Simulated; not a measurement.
# ZrS (Fm-3m): notebook

Runs on ZrS. Level: PBE. Tasks: single point.

All numbers are computed with an electronic-structure code; they aren't measurements. Logs are shortened: lines on timing, memory, paths and dates and some standing lists are left out, and cuts for length are marked.

### 1 The crystal as given

It takes space group Fm-3m (No. 225, cubic). The conventional cell has a = 5.250 Å, b = 5.250 Å, c = 5.250 Å, α = 90.00°, β = 90.00°, γ = 90.00°. Around Zr (site symmetry m-3m) lie 6 S at 2.62 Å. Around S (site symmetry m-3m) lie 6 Zr at 2.62 Å.

### 2 Single point, PBE

input.yaml reads:

```yaml
crystal:
  lattice:
    - [0.0, 2.625, 2.625]
    - [2.625, 0.0, 2.625]
    - [2.625, 2.625, 0.0]
  atoms:
    - { symbol: Zr, position: [0.0, 0.0, 0.0] }
    - { symbol: S, position: [0.5, 0.5, 0.5] }
hamiltonian:
  xc: pbe
  pseudopotentials: { kind: paw }
kpoints:
  mp_grid: { grid: [9, 9, 9] }
scf:
  occupations: { method: gaussian, width: 0.013 }
output:
  forces: true
  stress: true
  eigenvalues: true
```

Potentials or basis: built-in PAW.

Command:

```bash
dft run input.yaml --threads 2 --pin off --max-ram 5632MiB --backend cpu --events-out ev --progress --plain --runs-dir out
```

The log of the run:

```text
Warning: RAYON_NUM_THREADS=2 ignored (pool sized by the plan → 2); use --threads N
Engine: dft, x86_64-unknown-linux-gnu
Pseudopotentials: kind: paw
Pseudopotential: Zr, paw, valence charge 12, recommended cutoff 420 eV (normal), Zr.paw
Pseudopotential: S, paw, valence charge 6, recommended cutoff 420 eV (normal), S.paw
Functional definition: PBE
  parameter kappa = 0.804
  parameter beta = 0.06672455060314922
  exchange = pbe_x(kappa = kappa, mu = beta*pi^2/3)
  correlation = pbe_c(beta = beta)
Crystal: 2 atoms, lattice volume = 36.176 Å³
Basis set: ecut = 420 eV, 725 PW (Γ), exchange–correlation on 50×50×50 points (8 copies of the dense FFT grid, shifted against one another)
Bands: 13, of which v1, the nominal top of the filled ones, is band 9 counted from 1 (8 counted from 0)
Symmetry: 48 space group operations
Space group: Fm-3m (ITA 225), of the structure as read, at distance tolerance 3.3e-5 Å
k-points: 35 of 729
Non-local potential: Zr, projectors of the file, l = 0: 3, l = 1: 2, l = 2: 2, l = 3: 2
Non-local potential: S, projectors of the file, l = 0: 2, l = 1: 2, l = 2: 2
PAW form: soft (Blöchl's): semilocal exchange-correlation on the pseudo side does not see the compensation charge
PAW one-centre angular grid: Zr, 590 points (default); XC on 64 Gauss nodes
PAW one-centre angular grid: S, 110 points (default); XC on 64 Gauss nodes
Initial density: superposition of atomic densities (neutral atoms: chi_scale 0, normalization atom), corrected by the library's trained network
Initial wavefunctions: pseudopotential atomic-orbital guess
Functional: x = pbe(κ = 0.804, μ = 0.2195149727645171), c = pbe(β = 0.06672455060314922)
SCF iter   1: F=—  HF=-5088.679575 eV  |F-HF|=—  |Δ(HF+E_count)|=         —  Δρ=2.44e-3  dr2=1.26e-3  ethr=1.77e-3  ⟨swp⟩=6.1  Hψ=5723  notcnv=0
automatic band count: the SCF goes on with 17 bands, as 13 were too few: the levels above may hold too much charge
preconditioner: auto → none  [insulator: Δε(μ)=0.116 eV  Ē_g=11.458 eV  σ=0.013 eV  W_gap=0.67  n_scr=14 (ndim 8)  ℏωp=19.5 eV  f_vac=0.000  D(μ)=5.21/eV (n_scr^D=64)  ε∞_Penn≈3.9]
SCF iter   2: F=—  HF=-5088.677221 eV  |F-HF|=—  |Δ(HF+E_count)|=   2.35e-3  Δρ=1.19e-3  dr2=3.51e-4  ethr=6.99e-6  ⟨swp⟩=2.3  Hψ=1274  notcnv=0  defer=94
SCF iter   3: F=—  HF=-5088.677326 eV  |F-HF|=—  |Δ(HF+E_count)|=   1.04e-4  Δρ=4.36e-4  dr2=7.33e-5  ethr=1.95e-6  ⟨swp⟩=2.0  Hψ=955  notcnv=0  defer=94
SCF iter   4: F=—  HF=-5088.677331 eV  |F-HF|=—  |Δ(HF+E_count)|=   5.06e-6  Δρ=1.38e-4  dr2=6.16e-6  ethr=4.07e-7  ⟨swp⟩=3.0  Hψ=818  notcnv=0  defer=94
iter 5 did not close the SCF: its close was put off for the readings that it lacked (scf_convergence_deferred on its scf_iter line)
SCF iter   5: F=-5088.677329 eV  HF=-5088.677329 eV  |F-HF|=5.31e-8  |Δ(HF+E_count)|=   1.63e-6  Δρ=1.62e-5  dr2=9.53e-8  ethr=3.42e-8  ⟨swp⟩=2.5  Hψ=747  notcnv=0  defer=94
SCF iter   6: F=-5088.677329 eV  HF=-5088.677329 eV  |F-HF|=8.49e-10  |Δ(HF+E_count)|=   2.49e-8  Δρ=1.69e-6  dr2=1.30e-9  ethr=5.29e-10  ⟨swp⟩=5.2  Hψ=2558  notcnv=0
SCF 1 converged in 6 iterations: F = -5088.677329 eV  dr2 = 1.30e-9
SCF converged after 6 iterations
Free energy (F): -5088.677329 eV
Harris-Foulkes:  -5088.677329 eV  (|F-HF|=8.49e-10)
Internal energy: -5088.676889 eV  (E = F + TS)
E sigma→0 (E₀):  -5088.677109 eV
Entropy (-TS):   -0.000440 eV (-0.220 meV/atom)
Fermi energy:    14.582131 eV
--- Per-component energies (eV) ---
  E_band       = -72.678735
  E_kinetic    = 444.278416
  E_local      = -698.812530  (includes V_loc(G=0)·N_el)
  E_nonlocal   = 107.721517
  E_hartree    = 220.360891
  E_xc         = -260.856150
  E_vxc        = -281.338748  (∫ρ·V_xc dr)
  E_paw        = -3554.389592  (= ΣΔE_a)
  E_vpaw       = -85.248697  (= ΣTr[D̂ρ^β])
  E_aug_tail   = 0.000026  (compensation charges beyond the density's cutoff)
  E_ewald      = -1346.979466
  E_smearing   = -0.000440  (= −TS)
  E_closure    = -0.000000  (closes the sum)
  Σ components = -5088.677329   (vs F -5088.677329, Δ=0.00e0)
--- Forces (eV/Å), atoms counted from 1 ---
  atom   1  Zr    -0.00000000    -0.00000000    -0.00000000
  atom   2  S      0.00000000    -0.00000000    -0.00000000
  max |Σ_I F_I| component: 2.17e-30 eV/Å
--- Stress (GPa, compression-positive) ---
       -1.701718      -0.000000      -0.000000
       -0.000000      -1.701718      -0.000000
        0.000000      -0.000000      -1.701718
  P = ⅓ Tr σ = -1.7017 GPa (-17.017 kbar)
--- Band table (eV; the first three rows and the last of 35) ---
  k-point 0: bands = ["-35.4050", "-13.3710", "-13.3710", "-13.3710", "-1.2559", "11.0558", "11.0558", "11.0558", "13.2616", "13.2616", "13.2616", "13.9308", "13.9308", "16.4669", "21.8101", "26.6896", "26.6896"]
  k-point 1: bands = ["-35.4020", "-13.4127", "-13.3745", "-13.3745", "-1.1025", "10.2151", "10.5154", "10.5154", "13.5199", "13.5199", "13.5576", "14.6923", "14.6923", "17.1500", "22.2917", "25.8109", "26.1033"]
  k-point 2: bands = ["-35.3944", "-13.5163", "-13.3835", "-13.3835", "-0.6915", "8.7609", "9.6673", "9.6673", "13.9972", "14.1511", "14.1511", "16.2923", "16.2923", "18.4883", "22.6862", "24.4709", "24.4709"]
  k-point 34: bands = ["-35.3717", "-13.5833", "-13.5406", "-13.4794", "-0.1051", "8.2090", "8.7824", "8.8042", "14.1815", "15.1147", "16.3939", "16.9203", "17.2364", "21.4281", "22.1579", "22.7940", "23.9330"]
```

Wall time 0.51 s (2 threads of Intel Xeon 6975P-C (Granite Rapids), shared host); peak memory 0.34 GiB.

Results:

```
Free energy            : -5088.6773 eV
Pressure               : -1.7 GPa
Band gap on the k mesh : none (metal or under the smearing width)
```

### 3 Single point, PBE

Changes to input.yaml since step 2:

```diff
@@ -14,3 +14,3 @@
 scf:
-  occupations: { method: gaussian, width: 0.013 }
+  occupations: { method: gaussian, width: 0.014 }
 output:
```

Potentials or basis: built-in PAW.

Command:

```bash
dft run input.yaml --threads 2 --pin off --max-ram 5632MiB --backend cpu --events-out ev --progress --plain --runs-dir out
```

It took 0.5 s on 2 threads of Intel Xeon 6975P-C (Granite Rapids), shared host; peak memory 0.33 GiB.

It converged, with:

| Quantity | Value |
| --- | --- |
| Free energy | -5088.6774 eV |
| Pressure | -1.7 GPa |
| Band gap on the k mesh | none (metal or under the smearing width) |

Levels at points of the mesh, in eV from the Fermi level:
| k point | band 7 | band 8 | band 9 | band 10 | band 11 | band 12 |
| --- | --- | --- | --- | --- | --- | --- |
| (0.00, 0.00, 0.00) | -3.53 | -3.53 | -1.32 | -1.32 | -1.32 | -0.65 |

### 4 Single point, PBE

Changes to input.yaml since step 3:

```diff
@@ -14,3 +14,3 @@
 scf:
-  occupations: { method: gaussian, width: 0.014 }
+  occupations: { method: gaussian, width: 0.015 }
 output:
```

Potentials or basis: built-in PAW.

Command:

```bash
dft run input.yaml --threads 2 --pin off --max-ram 5632MiB --backend cpu --events-out ev --progress --plain --runs-dir out
```

The log of the run:

```text
Warning: RAYON_NUM_THREADS=2 ignored (pool sized by the plan → 2); use --threads N
Engine: dft, x86_64-unknown-linux-gnu
Pseudopotentials: kind: paw
Pseudopotential: Zr, paw, valence charge 12, recommended cutoff 420 eV (normal), Zr.paw
Pseudopotential: S, paw, valence charge 6, recommended cutoff 420 eV (normal), S.paw
Functional definition: PBE
  parameter kappa = 0.804
  parameter beta = 0.06672455060314922
  exchange = pbe_x(kappa = kappa, mu = beta*pi^2/3)
  correlation = pbe_c(beta = beta)
Crystal: 2 atoms, lattice volume = 36.176 Å³
Basis set: ecut = 420 eV, 725 PW (Γ), exchange–correlation on 50×50×50 points (8 copies of the dense FFT grid, shifted against one another)
Bands: 13, of which v1, the nominal top of the filled ones, is band 9 counted from 1 (8 counted from 0)
Symmetry: 48 space group operations
Space group: Fm-3m (ITA 225), of the structure as read, at distance tolerance 3.3e-5 Å
k-points: 35 of 729
Non-local potential: Zr, projectors of the file, l = 0: 3, l = 1: 2, l = 2: 2, l = 3: 2
Non-local potential: S, projectors of the file, l = 0: 2, l = 1: 2, l = 2: 2
PAW form: soft (Blöchl's): semilocal exchange-correlation on the pseudo side does not see the compensation charge
PAW one-centre angular grid: Zr, 590 points (default); XC on 64 Gauss nodes
PAW one-centre angular grid: S, 110 points (default); XC on 64 Gauss nodes
Initial density: superposition of atomic densities (neutral atoms: chi_scale 0, normalization atom), corrected by the library's trained network
Initial wavefunctions: pseudopotential atomic-orbital guess
Functional: x = pbe(κ = 0.804, μ = 0.2195149727645171), c = pbe(β = 0.06672455060314922)
SCF iter   1: F=—  HF=-5088.679643 eV  |F-HF|=—  |Δ(HF+E_count)|=         —  Δρ=2.44e-3  dr2=1.26e-3  ethr=1.77e-3  ⟨swp⟩=6.1  Hψ=5723  notcnv=0
automatic band count: the SCF goes on with 17 bands, as 13 were too few: the levels above may hold too much charge
preconditioner: auto → none  [insulator: Δε(μ)=0.116 eV  Ē_g=11.458 eV  σ=0.015 eV  W_gap=0.67  n_scr=14 (ndim 8)  ℏωp=19.5 eV  f_vac=0.000  D(μ)=4.51/eV (n_scr^D=58)  ε∞_Penn≈3.9]
SCF iter   2: F=—  HF=-5088.677289 eV  |F-HF|=—  |Δ(HF+E_count)|=   2.35e-3  Δρ=1.19e-3  dr2=3.51e-4  ethr=6.99e-6  ⟨swp⟩=2.3  Hψ=1255  notcnv=0  defer=78
SCF iter   3: F=—  HF=-5088.677394 eV  |F-HF|=—  |Δ(HF+E_count)|=   1.05e-4  Δρ=4.37e-4  dr2=7.34e-5  ethr=1.95e-6  ⟨swp⟩=2.0  Hψ=955  notcnv=0  defer=78
SCF iter   4: F=—  HF=-5088.677398 eV  |F-HF|=—  |Δ(HF+E_count)|=   4.63e-6  Δρ=1.38e-4  dr2=6.16e-6  ethr=4.08e-7  ⟨swp⟩=3.0  Hψ=817  notcnv=0  defer=78
iter 5 did not close the SCF: its close was put off for the readings that it lacked (scf_convergence_deferred on its scf_iter line)
SCF iter   5: F=-5088.677397 eV  HF=-5088.677397 eV  |F-HF|=5.29e-8  |Δ(HF+E_count)|=   1.63e-6  Δρ=1.61e-5  dr2=9.50e-8  ethr=3.42e-8  ⟨swp⟩=2.5  Hψ=751  notcnv=0  defer=78
SCF iter   6: F=-5088.677397 eV  HF=-5088.677397 eV  |F-HF|=8.89e-10  |Δ(HF+E_count)|=   2.50e-8  Δρ=1.73e-6  dr2=1.36e-9  ethr=5.28e-10  ⟨swp⟩=5.2  Hψ=2550  notcnv=0
SCF 1 converged in 6 iterations: F = -5088.677397 eV  dr2 = 1.36e-9
SCF converged after 6 iterations
Free energy (F): -5088.677397 eV
Harris-Foulkes:  -5088.677397 eV  (|F-HF|=8.89e-10)
Internal energy: -5088.676889 eV  (E = F + TS)
E sigma→0 (E₀):  -5088.677143 eV
Entropy (-TS):   -0.000508 eV (-0.254 meV/atom)
Fermi energy:    14.581521 eV
--- Per-component energies (eV) ---
  E_band       = -72.678755
  E_kinetic    = 444.278431
  E_local      = -698.812562  (includes V_loc(G=0)·N_el)
  E_nonlocal   = 107.721523
  E_hartree    = 220.360908
  E_xc         = -260.856153
  E_vxc        = -281.338752  (∫ρ·V_xc dr)
  E_paw        = -3554.389596  (= ΣΔE_a)
  E_vpaw       = -85.248700  (= ΣTr[D̂ρ^β])
  E_aug_tail   = 0.000026  (compensation charges beyond the density's cutoff)
  E_ewald      = -1346.979466
  E_smearing   = -0.000508  (= −TS)
  E_closure    = -0.000000  (closes the sum)
  Σ components = -5088.677397   (vs F -5088.677397, Δ=0.00e0)
--- Forces (eV/Å), atoms counted from 1 ---
  atom   1  Zr    -0.00000000    -0.00000000    -0.00000000
  atom   2  S      0.00000000    -0.00000000    -0.00000000
  max |Σ_I F_I| component: 1.22e-30 eV/Å
--- Stress (GPa, compression-positive) ---
       -1.701717      -0.000000       0.000000
       -0.000000      -1.701717      -0.000000
       -0.000000      -0.000000      -1.701717
  P = ⅓ Tr σ = -1.7017 GPa (-17.017 kbar)
--- Band table (eV; the first three rows and the last of 35) ---
  k-point 0: bands = ["-35.4050", "-13.3710", "-13.3710", "-13.3710", "-1.2559", "11.0558", "11.0558", "11.0558", "13.2616", "13.2616", "13.2616", "13.9308", "13.9308", "16.4669", "21.8101", "26.6896", "26.6896"]
  k-point 1: bands = ["-35.4020", "-13.4127", "-13.3745", "-13.3745", "-1.1025", "10.2151", "10.5154", "10.5154", "13.5199", "13.5199", "13.5576", "14.6923", "14.6923", "17.1500", "22.2917", "25.8109", "26.1033"]
  k-point 2: bands = ["-35.3944", "-13.5163", "-13.3835", "-13.3835", "-0.6915", "8.7609", "9.6673", "9.6673", "13.9972", "14.1511", "14.1511", "16.2923", "16.2923", "18.4883", "22.6862", "24.4709", "24.4709"]
  k-point 34: bands = ["-35.3717", "-13.5833", "-13.5406", "-13.4794", "-0.1051", "8.2090", "8.7824", "8.8042", "14.1815", "15.1147", "16.3939", "16.9203", "17.2364", "21.4281", "22.1579", "22.7940", "23.9330"]
```

Wall time 0.51 s (2 threads of Intel Xeon 6975P-C (Granite Rapids), shared host); peak memory 0.34 GiB.

What came out:

| Item | Value |
| --- | --- |
| Free energy | -5088.6774 eV |
| Pressure | -1.7 GPa |
| Band gap on the k mesh | none (metal or under the smearing width) |

Levels at points of the mesh, in eV from the Fermi level:
```
           k point  band 5  band 6  band 7  band 8  band 9  band 10  band 11  band 12  band 13  band 14
(0.00, 0.00, 0.00)  -15.84   -3.53   -3.53   -3.53   -1.32    -1.32    -1.32    -0.65    -0.65     1.89
```

### 5 Overview

| smearing | gap on the mesh (eV) | pressure (GPa) |
| --- | --- | --- |
| gaussian 0.013 eV | none | -1.7 |
| gaussian 0.014 eV | none | -1.7 |
| gaussian 0.015 eV | none | -1.7 |

Alike in all rows: task single point; level PBE; potentials or basis built-in PAW; no spin polarisation; cell as given; k mesh 9 × 9 × 9; cutoff (eV) 420.

Every run on the cell as given and a fine mesh finds a metal.

Absolute energies hang on the potentials; compare differences alone.
